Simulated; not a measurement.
# Bi (Im-3m): a series of runs

The runs below take Bi through relaxation of cell and atoms, with PBEsol.

All numbers are computed with an electronic-structure code; they aren't measurements. Logs are shortened: lines on timing, memory, paths and dates and some standing lists are left out, and cuts for length are marked.

**1. The structure**

It takes space group Im-3m (No. 229, cubic). The conventional cell has a = 3.963 Å, b = 3.963 Å, c = 3.963 Å, α = 90.00°, β = 90.00°, γ = 90.00°. Bi (site symmetry m-3m) has 8 Bi at 3.43 Å as nearest neighbours.

This isn't the form of Bi at room conditions, which is rhombohedral.

**2. Relaxation of cell and atoms, PBEsol, target pressure 20 GPa, at which the enthalpy is minimised**

Input file input.yaml:

```yaml
crystal:
  lattice:
    - [-1.9814305318, 1.9814305318, 1.9814305318]
    - [1.9814305318, -1.9814305318, 1.9814305318]
    - [1.9814305318, 1.9814305318, -1.9814305318]
  atoms:
    - { symbol: Bi, position: [0.0, 0.0, 0.0] }
kpoints:
  mp_grid: { grid: [9, 9, 9] }
scf:
  occupations: { method: fermi_dirac, width: 0.05 }
hamiltonian:
  xc: pbesol
  pseudopotentials: { kind: all_electron, lapw: { basis_error: 0.001 } }
output:
  forces: true
  stress: true
relax:
  f_tol: 0.005
  max_steps: 60
  cell: { p_target: 20 }
```

Potentials or basis: all-electron LAPW, scalar-relativistic.

Launch:

```console
$ dft run input.yaml --threads 1 --pin off --max-ram 3072MiB --backend cpu --events-out ev --progress --plain --runs-dir out
```

The log of the run:

```text
Warning: RAYON_NUM_THREADS=1 ignored (pool sized by the plan → 1); use --threads N
The last accepted step is kept in <dir> (removed where the run ends without a failure and the disk answers)
LAPW: plane waves up to 6.737 Å⁻¹, error target 1.0e-3 eV per atom; small_component_spin mean_spin; Bi in spheres of 1.664 Å, 37 of its electrons in bands, Dirac shells [] (how accurate: hamiltonian.pseudopotentials.lapw.basis_error, Limitations)
Engine: dft, x86_64-unknown-linux-gnu
Pseudopotentials: kind: all_electron
Pseudopotential: Bi, LAPW, valence charge 37, lapw/all_electron/scalar/gaussian/Bi, Koelling and Harmon's equation, gaussian nucleus
Functional definition: PBEsol
  exchange = pbesol_x
  correlation = pbesol_c
Crystal: 1 atoms, lattice volume = 31.117 Å³
Basis set: ecut = 172.9337979970004 eV, 177 PW (Γ), exchange–correlation at level 2
Bands: 23, of which v1, the nominal top of the filled ones, is band 19 counted from 1 (18 counted from 0)
Symmetry: 48 space group operations
Space group: Im-3m (ITA 229), of the structure as read, at distance tolerance 3.1e-5 Å
k-points: 35 of 729
Non-local potential: Bi, projectors of the file, none
Initial density: superposition of atomic densities (chi_scale 0.1, normalization cell)
Initial wavefunctions: plane waves of lowest kinetic energy (no species holds an atomic orbital)
Functional: x = pbesol(κ = 0.804, μ = 0.12345679012345678), c = pbesol(β = 0.046)
iter 1 solved again at ethr=1.90e-5 eV; its pass at ethr=1.00e-1 eV (dr2=7.04e-3 eV) is discarded
SCF iter   1: F=—  HF=-585551.394843 eV  |F-HF|=—  |Δ(HF+E_count)|=         —  Δρ=5.58e-3  dr2=7.12e-3  ethr=1.90e-5  ⟨swp⟩=3.5  Hψ=5245  notcnv=0
preconditioner: auto → Kerker (q_TF=auto, 2.808 Å⁻¹)  [metal: Δε(μ)=0.032 eV  Ē_g=23.916 eV  σ=0.050 eV  W_gap=0.15  n_scr=12 (ndim 8)  ℏωp=25.8 eV  f_vac=0.000  D(μ)=0.55/eV (n_scr^D=0)]
SCF iter   2: F=—  HF=-585551.387025 eV  |F-HF|=—  |Δ(HF+E_count)|=   7.82e-3  Δρ=3.51e-3  dr2=3.21e-3  ethr=1.90e-5  ⟨swp⟩=2.0  Hψ=2333  notcnv=0
SCF iter   3: F=—  HF=-585551.386690 eV  |F-HF|=—  |Δ(HF+E_count)|=   3.34e-4  Δρ=1.82e-3  dr2=1.09e-3  ethr=8.69e-6  ⟨swp⟩=2.0  Hψ=2333  notcnv=0
SCF iter   4: F=—  HF=-585551.386734 eV  |F-HF|=—  |Δ(HF+E_count)|=   4.38e-5  Δρ=9.16e-4  dr2=3.43e-4  ethr=2.95e-6  ⟨swp⟩=2.0  Hψ=2333  notcnv=0
SCF iter   5: F=—  HF=-585551.386851 eV  |F-HF|=—  |Δ(HF+E_count)|=   1.17e-4  Δρ=2.94e-4  dr2=4.47e-5  ethr=9.28e-7  ⟨swp⟩=2.0  Hψ=2333  notcnv=0
SCF iter   6: F=—  HF=-585551.386853 eV  |F-HF|=—  |Δ(HF+E_count)|=   1.07e-6  Δρ=1.24e-4  dr2=5.30e-6  ethr=1.21e-7  ⟨swp⟩=2.0  Hψ=2333  notcnv=0
iter 7 solved again at ethr=5.89e-10 eV; its pass at ethr=1.43e-8 eV (dr2=2.18e-7 eV) is discarded
SCF iter   7: F=—  HF=-585551.386853 eV  |F-HF|=—  |Δ(HF+E_count)|=   5.98e-7  Δρ=2.57e-5  dr2=2.18e-7  ethr=5.89e-10  ⟨swp⟩=2.0  Hψ=3966  notcnv=0
SCF iter   8: F=-585551.386853 eV  HF=-585551.386853 eV  |F-HF|=4.31e-9  |Δ(HF+E_count)|=   6.83e-8  Δρ=6.19e-6  dr2=8.96e-9  ethr=5.89e-10  ⟨swp⟩=2.0  Hψ=2333  notcnv=0
SCF 1 converged in 8 iterations: F = -585551.386853 eV  dr2 = 8.96e-9
relax step   1: F+E_penalty+E_count = -585551.38685323 eV  Δ(F+E_penalty+E_count) = +0.000e0 eV  max|allowed force component| = 0.000e0 eV/Å  Δτ_max = 0.0000 Å  P = -1.952 GPa  Ω = 31.117 Å³  (8 SCF iters, accepted)
Crystal: 1 atoms, lattice volume = 26.784 Å³
Basis set: ecut = 191.1131364914763 eV, 177 PW (Γ), exchange–correlation at level 2
Initial density: handed on by an earlier stage of this run
Initial wavefunctions: those handed on with the density
iter 1 solved again at ethr=1.66e-6 eV; its pass at ethr=1.00e-1 eV (dr2=6.13e-4 eV) is discarded
SCF iter   1: F=—  HF=-585551.314491 eV  |F-HF|=—  |Δ(HF+E_count)|=         —  Δρ=1.49e-3  dr2=6.38e-4  ethr=1.66e-6  ⟨swp⟩=5.0  Hψ=4371  notcnv=0
preconditioner: auto → none  [insulator: Δε(μ)=0.133 eV  Ē_g=24.854 eV  σ=0.050 eV  W_gap=0.56  n_scr=12 (ndim 8)  ℏωp=27.8 eV  f_vac=0.000  D(μ)=0.43/eV (n_scr^D=0)  ε∞_Penn≈2.3]
SCF iter   2: F=—  HF=-585551.314376 eV  |F-HF|=—  |Δ(HF+E_count)|=   1.15e-4  Δρ=6.84e-4  dr2=1.34e-4  ethr=1.66e-6  ⟨swp⟩=2.0  Hψ=2333  notcnv=0
iter 3 solved again at ethr=3.94e-9 eV; its pass at ethr=3.61e-7 eV (dr2=1.46e-6 eV) is discarded
SCF iter   3: F=—  HF=-585551.314380 eV  |F-HF|=—  |Δ(HF+E_count)|=   4.19e-6  Δρ=7.26e-5  dr2=1.46e-6  ethr=3.94e-9  ⟨swp⟩=2.0  Hψ=3966  notcnv=0
SCF iter   4: F=—  HF=-585551.314375 eV  |F-HF|=—  |Δ(HF+E_count)|=   5.40e-6  Δρ=1.14e-5  dr2=3.00e-8  ethr=3.94e-9  ⟨swp⟩=2.0  Hψ=2333  notcnv=0
SCF iter   5: F=-585551.314375 eV  HF=-585551.314375 eV  |F-HF|=1.75e-9  |Δ(HF+E_count)|=   1.69e-8  Δρ=2.30e-6  dr2=9.64e-10  ethr=8.10e-11  ⟨swp⟩=2.3  Hψ=2349  notcnv=0
SCF 2 converged in 5 iterations: F = -585551.314375 eV  dr2 = 9.64e-10
relax step   2: F+E_penalty+E_count = -585551.31437475 eV  Δ(F+E_penalty+E_count) = +7.248e-2 eV  max|allowed force component| = 0.000e0 eV/Å  Δτ_max = 0.0000 Å  P = +8.631 GPa  Ω = 26.784 Å³  (5 SCF iters, accepted)
Crystal: 1 atoms, lattice volume = 23.314 Å³
Basis set: ecut = 209.63503944670242 eV, 177 PW (Γ), exchange–correlation at level 2
iter 1 solved again at ethr=1.42e-6 eV; its pass at ethr=1.00e-1 eV (dr2=5.27e-4 eV) is discarded
SCF iter   1: F=—  HF=-585550.952797 eV  |F-HF|=—  |Δ(HF+E_count)|=         —  Δρ=1.54e-3  dr2=5.42e-4  ethr=1.42e-6  ⟨swp⟩=5.0  Hψ=4392  notcnv=0
preconditioner: auto → none  [insulator: Δε(μ)=0.348 eV  Ē_g=25.623 eV  σ=0.050 eV  W_gap=0.92  n_scr=12 (ndim 8)  ℏωp=29.8 eV  f_vac=0.000  D(μ)=0.11/eV (n_scr^D=0)  ε∞_Penn≈2.4]
SCF iter   2: F=—  HF=-585550.952800 eV  |F-HF|=—  |Δ(HF+E_count)|=   2.54e-6  Δρ=7.33e-4  dr2=1.23e-4  ethr=1.42e-6  ⟨swp⟩=2.0  Hψ=2333  notcnv=0
iter 3 solved again at ethr=9.22e-10 eV; its pass at ethr=3.33e-7 eV (dr2=3.41e-7 eV) is discarded
SCF iter   3: F=—  HF=-585550.952817 eV  |F-HF|=—  |Δ(HF+E_count)|=   1.67e-5  Δρ=3.99e-5  dr2=3.40e-7  ethr=9.22e-10  ⟨swp⟩=2.0  Hψ=3966  notcnv=0
SCF iter   4: F=-585550.952814 eV  HF=-585550.952814 eV  |F-HF|=1.63e-9  |Δ(HF+E_count)|=   2.52e-6  Δρ=7.59e-6  dr2=7.68e-9  ethr=9.19e-10  ⟨swp⟩=2.0  Hψ=2334  notcnv=0
SCF 3 converged in 4 iterations: F = -585550.952814 eV  dr2 = 7.68e-9
relax step   3: F+E_penalty+E_count = -585550.95281422 eV  Δ(F+E_penalty+E_count) = +3.616e-1 eV  max|allowed force component| = 0.000e0 eV/Å  Δτ_max = 0.0000 Å  P = +27.020 GPa  Ω = 23.314 Å³  (4 SCF iters, accepted)
Crystal: 1 atoms, lattice volume = 24.488 Å³
Basis set: ecut = 202.8785532940939 eV, 177 PW (Γ), exchange–correlation at level 2
iter 1 solved again at ethr=1.63e-7 eV; its pass at ethr=1.00e-1 eV (dr2=6.03e-5 eV) is discarded
SCF iter   1: F=—  HF=-585551.120892 eV  |F-HF|=—  |Δ(HF+E_count)|=         —  Δρ=5.06e-4  dr2=6.39e-5  ethr=1.63e-7  ⟨swp⟩=5.0  Hψ=4501  notcnv=0
preconditioner: auto → none  [insulator: Δε(μ)=0.257 eV  Ē_g=25.326 eV  σ=0.050 eV  W_gap=0.81  n_scr=12 (ndim 8)  ℏωp=29.1 eV  f_vac=0.000  D(μ)=0.15/eV (n_scr^D=0)  ε∞_Penn≈2.3]
SCF iter   2: F=—  HF=-585551.120896 eV  |F-HF|=—  |Δ(HF+E_count)|=   3.21e-6  Δρ=2.44e-4  dr2=1.48e-5  ethr=1.63e-7  ⟨swp⟩=2.0  Hψ=2333  notcnv=0
iter 3 solved again at ethr=1.05e-10 eV; its pass at ethr=3.99e-8 eV (dr2=3.89e-8 eV) is discarded
SCF iter   3: F=—  HF=-585551.120898 eV  |F-HF|=—  |Δ(HF+E_count)|=   2.79e-6  Δρ=1.29e-5  dr2=3.88e-8  ethr=1.05e-10  ⟨swp⟩=2.0  Hψ=3966  notcnv=0
SCF iter   4: F=-585551.120898 eV  HF=-585551.120898 eV  |F-HF|=4.66e-10  |Δ(HF+E_count)|=   3.67e-7  Δρ=2.41e-6  dr2=8.06e-10  ethr=1.05e-10  ⟨swp⟩=2.0  Hψ=2334  notcnv=0
SCF 4 converged in 4 iterations: F = -585551.120898 eV  dr2 = 8.06e-10
relax step   4: F+E_penalty+E_count = -585551.12089806 eV  Δ(F+E_penalty+E_count) = -1.681e-1 eV  max|allowed force component| = 0.000e0 eV/Å  Δτ_max = 0.0000 Å  P = +19.191 GPa  Ω = 24.488 Å³  (4 SCF iters, accepted)
Crystal: 1 atoms, lattice volume = 24.353 Å³
Basis set: ecut = 203.62946823861878 eV, 177 PW (Γ), exchange–correlation at level 2
iter 1 solved again at ethr=2.89e-10 eV; its pass at ethr=1.00e-1 eV (dr2=1.07e-7 eV) is discarded
SCF iter   1: F=—  HF=-585551.104352 eV  |F-HF|=—  |Δ(HF+E_count)|=         —  Δρ=5.72e-5  dr2=8.12e-7  ethr=2.89e-10  ⟨swp⟩=6.0  Hψ=4756  notcnv=0
eigensolver tolerance schedule calibrated: the retry pair's looser diagonalisation under-reported the residual by θ = 0.87 (0.10/decade); ethr = c·dr2/N_el runs at the constant in force after the calibration composes with the one it found (an armed cap, an earlier calibration), c = 9.7e-2
preconditioner: auto → none  [insulator: Δε(μ)=0.280 eV  Ē_g=25.361 eV  σ=0.050 eV  W_gap=0.86  n_scr=12 (ndim 8)  ℏωp=29.1 eV  f_vac=0.000  D(μ)=0.15/eV (n_scr^D=0)  ε∞_Penn≈2.3]
SCF iter   2: F=—  HF=-585551.104352 eV  |F-HF|=—  |Δ(HF+E_count)|=   2.79e-8  Δρ=2.73e-5  dr2=1.85e-7  ethr=2.89e-10  ⟨swp⟩=2.0  Hψ=2333  notcnv=0
iter 3 solved again at ethr=1.52e-12 eV; its pass at ethr=2.89e-10 eV (dr2=5.81e-10 eV) is discarded
SCF iter   3: F=-585551.104352 eV  HF=-585551.104352 eV  |F-HF|=1.15e-8  |Δ(HF+E_count)|=   1.69e-8  Δρ=1.56e-6  dr2=5.80e-10  ethr=1.52e-12  ⟨swp⟩=2.0  Hψ=3966  notcnv=0
SCF 5 converged in 3 iterations: F = -585551.104352 eV  dr2 = 5.80e-10
relax step   5: F+E_penalty+E_count = -585551.10435221 eV  Δ(F+E_penalty+E_count) = +1.655e-2 eV  max|allowed force component| = 0.000e0 eV/Å  Δτ_max = 0.0000 Å  P = +19.990 GPa  Ω = 24.353 Å³  (3 SCF iters, accepted)
iter 1 solved again at ethr=1.93e-11 eV; its pass at ethr=1.00e-1 eV (dr2=7.15e-9 eV) is discarded
SCF iter   1: F=—  HF=-585551.104352 eV  |F-HF|=—  |Δ(HF+E_count)|=         —  Δρ=1.56e-6  dr2=5.79e-10  ethr=1.93e-11  ⟨swp⟩=7.2  Hψ=5732  notcnv=0  reapply=14
SCF iter   2: F=-585551.104352 eV  HF=-585551.104352 eV  |F-HF|=5.82e-10  |Δ(HF+E_count)|=   4.37e-8  Δρ=5.23e-7  dr2=6.23e-11  ethr=2.11e-12 (applied; sched 1.56e-12)  ⟨swp⟩=3.0  Hψ=2426  notcnv=0
SCF 6 converged in 2 iterations: F = -585551.104352 eV  dr2 = 6.23e-11
relax step   6: F+E_penalty+E_count = -585551.10435235 eV  Δ(F+E_penalty+E_count) = -1.424e-7 eV  max|allowed force component| = 0.000e0 eV/Å  Δτ_max = 0.0000 Å  P = +19.990 GPa  Ω = 24.353 Å³  stress off target by 9.93e-3 GPa  SCF on the basis re-selected at this cell (its energy is not comparable with the rows above)  (2 SCF iters)
basis re-selected at this cell: Δ(F+E_penalty+E_count) = -1.424e-7 eV, ΔP = -0.000 GPa vs the last step (what re-selecting the basis moved, after the strain that the cell walked since its last selection, with what the two solves' SCF thresholds leave and, on support functions, any second-order correction that the steps lacked; it is no measure of the basis error at this ecutwfc). This SCF's stress stands 9.93e-3 GPa from its target on what of the cell is left free (relax.cell.stress_tol is 5.00e-2 GPa) and its largest allowed force component is 0.00e0 eV/Å (relax.f_tol is 5.00e-3 eV/Å): within both
SCF converged after 2 iterations
Free energy (F): -585551.104352 eV
Harris-Foulkes:  -585551.104352 eV  (|F-HF|=5.82e-10)
Internal energy: -585551.102692 eV  (E = F + TS)
E sigma→0 (E₀):  -585551.103522 eV
Entropy (-TS):   -0.001660 eV (-1.660 meV/atom)
Fermi energy:    21.556586 eV
--- Per-component energies (eV) ---
  E_band       = -2410.976829
  E_kinetic    = 677797.131410
  E_xc         = -10652.204575
  E_electrostatic = -1252696.029527  (all electrons and nuclei)
  E_smearing   = -0.001660  (= −TS)
  E_closure    = 0.000000  (closes the sum)
  E_atoms      = -585547.181600  (free atoms, spherical and without spin; not in F)
  Σ components = -585551.104352   (vs F -585551.104352, Δ=0.00e0)
  Basis errors (estimates in eV, not in F): energy 3.9e-4 per atom: plane waves 3.9e-4 (2.1e-4 summed), levels above the bands 8.0e-85, relativity 1.7e-8, radial functions 3.3e-6, core shells 3.6e-8; eigenvalues (radial functions only) 1.9e-5; not estimated: angular momenta, meshes, grids; target (lapw.basis_error) 1.0e-3; muffin-tin radii Bi 1.534 Å
--- Forces (eV/Å), atoms counted from 1 ---
  atom   1  Bi    -0.00000000     0.00000000    -0.00000000
  max |Σ_I F_I| component: 9.04e-31 eV/Å
--- Stress (GPa, compression-positive) ---
       19.990066      -0.000000      -0.000000
       -0.000000      19.990066       0.000000
       -0.000000       0.000000      19.990066
  P = ⅓ Tr σ = 19.9901 GPa (199.901 kbar)
--- Relaxed structure (5 steps of the walk, 5 accepted, 1 SCFs on fresh bases) ---
  F+E_penalty+E_count = -585551.10435235 eV   max|allowed force component| = 0.000e0 eV/Å   (the final SCF, on the basis selected at the relaxed cell)
  cell:  # Å, volume = 24.3532 Å³
    - [-1.8259903455214241, 1.8259903455214241, 1.8259903455214241]
    - [1.8259903455214241, -1.8259903455214241, 1.8259903455214241]
    - [1.8259903455214241, 1.8259903455214241, -1.8259903455214241]
  atoms:
    - { symbol: Bi, position: [0.0, 0.0, 0.0] }
```

It took 5.2 s on 1 thread of AMD EPYC 9R45 (Zen 5), shared host; peak memory 0.3 GiB.

Results:

```
Free energy                                            : -585551.1044 eV
Relaxed volume                                         : 24.35 Å³/atom
Relaxed cell                                           : a = 3.163 Å, b = 3.163 Å, c = 3.163 Å, α = 109.47°, β = 109.47°, γ = 109.47°
Space group after relaxing (to 0.05 Å)                 : Im-3m (No. 229)
Energy change on relaxing (the enthalpy is what falls) : +282.5 meV/atom
Ionic steps                                            : 6
Pressure after relaxing                                : 20.0 GPa
```

Step by step:
| step | energy change (eV) | largest force (eV/Å) | volume (Å³) |
| --- | --- | --- | --- |
| 1 | 0.0000 | 0.0000 | 31.12 |
| 2 | 0.0725 | 0.0000 | 26.78 |
| 3 | 0.4340 | 0.0000 | 23.31 |
| 4 | 0.2660 | 0.0000 | 24.49 |
| 5 | 0.2825 | 0.0000 | 24.35 |
| 6 | 0.2825 | 0.0000 | 24.35 |

Final structure:
```xyz
1
Lattice="-1.8260 1.8260 1.8260 1.8260 -1.8260 1.8260 1.8260 1.8260 -1.8260" Properties=species:S:1:pos:R:3 pbc="T T T"
Bi    0.0000    0.0000    0.0000
```

Caveat: the volume moved by over 15 %; spin-orbit coupling is left out, which moves the levels of the heavy elements.

**3. Relaxation of cell and atoms, PBEsol, target pressure 30 GPa, at which the enthalpy is minimised**

Edit input.yaml of step 2 so:

```diff
@@ -20,2 +20,2 @@
   max_steps: 60
-  cell: { p_target: 20 }
+  cell: { p_target: 30 }
```

Potentials or basis: all-electron LAPW, scalar-relativistic.

Launch:

```console
$ dft run input.yaml --threads 1 --pin off --max-ram 3072MiB --backend cpu --events-out ev --progress --plain --runs-dir out
```

Wall time 4.8 s (1 thread of AMD EPYC 9R45 (Zen 5), shared host); peak memory 0.3 GiB.

Results (log left out):

```yaml
Free_energy: -585550.8856 eV
Relaxed_volume: 22.94 Å³/atom
Relaxed_cell: a = 3.100 Å, b = 3.100 Å, c = 3.100 Å, α = 109.47°, β = 109.47°, γ = 109.47°
Space_group_after_relaxing_to_0.05_Å: Im-3m (No. 229)
Energy_change_on_relaxing_the_enthalpy_is_what_falls: +501.3 meV/atom
Ionic_steps: 6
Pressure_after_relaxing: 30.0 GPa
```

The path:
| step | energy change (eV) | largest force (eV/Å) | volume (Å³) |
| --- | --- | --- | --- |
| 1 | 0.0000 | 0.0000 | 31.12 |
| 2 | 0.0725 | 0.0000 | 26.78 |
| 3 | 0.5130 | 0.0000 | 22.87 |
| 4 | 0.4982 | 0.0000 | 22.95 |
| 5 | 0.5013 | 0.0000 | 22.94 |
| 6 | 0.5013 | 0.0000 | 22.94 |

Final structure:
```
CELL_PARAMETERS angstrom
-1.78986 1.78986 1.78986
1.78986 -1.78986 1.78986
1.78986 1.78986 -1.78986
ATOMIC_POSITIONS crystal
Bi 0.00000 0.00000 0.00000
```

Caveat: the volume moved by over 15 %; spin-orbit coupling is left out, which moves the levels of the heavy elements.
